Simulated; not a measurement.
Runs of the program on ScAs. It takes space group Fm-3m (No. 225, cubic). The conventional cell has a = 5.464 Å, b = 5.464 Å, c = 5.464 Å, α = 90.00°, β = 90.00°, γ = 90.00°. Around As (site symmetry m-3m) lie 6 Sc at 2.73 Å. Around Sc (site symmetry m-3m) lie 6 As at 2.73 Å.

```tsv
task	level	potentials or basis	spin	cell	k mesh	cutoff (eV)	smearing	basis error allowed	mesh quality	gap on the mesh (eV)	pressure (GPa)
single point	PBE	all-electron LAPW, scalar-relativistic	off	as given	3 × 3 × 3	215	fermi-dirac 0.03 eV	0.002 eV/atom	coarse	none	(a)
relaxation of cell and atoms	BLYP+D4	all-electron LAPW, scalar-relativistic	off	relaxed	8 × 8 × 8	-	fermi-dirac 0.05 eV	0.001 eV/atom	not flagged	-	0.0
band structure	PBEsol	all-electron LAPW, relativistic spinors	SOC, no magnetisation	as given	6 × 6 × 6	235	fermi-dirac 0.05 eV	0.001 eV/atom	coarse	-	-2.6
single point	PBE	all-electron LAPW, scalar-relativistic	off	as given	8 × 8 × 8	234	gaussian 0.025 eV	0.001 eV/atom	not flagged	none	1.0
single point	PBE	all-electron LAPW, scalar-relativistic	off	as given	8 × 8 × 8	234	gaussian 0.012 eV	0.001 eV/atom	not flagged	none	1.0
```

Problem. Estimate the missing entries.

Solution. (a) 1.6.

Caveats: some runs use coarse meshes; the k mesh is thin for a metal, which can move the energy by tens of meV per atom (some runs).

A k mesh can miss the band edges, and rows without SOC leave out spin-orbit coupling on As.

A gap of «none» marks a metal or a gap under the smearing width.

The runs don't all hold the same shells in valence.

Wall times with 2 atoms in the input: PBE single point (3 runs), 1.1 to 4 s each; BLYP+D4 cell relaxation, 12 s; PBEsol band structure with spin-orbit coupling, 27 s. They ran on one thread of Intel Xeon Platinum 8488C (Sapphire Rapids). Launch command: `dft run input.yaml --threads 1 --pin off --max-ram 3072MiB --backend cpu --events-out ev --progress --plain --runs-dir out`. The times give a sense of scale, and aren't a controlled comparison. The hosts were shared, and the program was a development build.
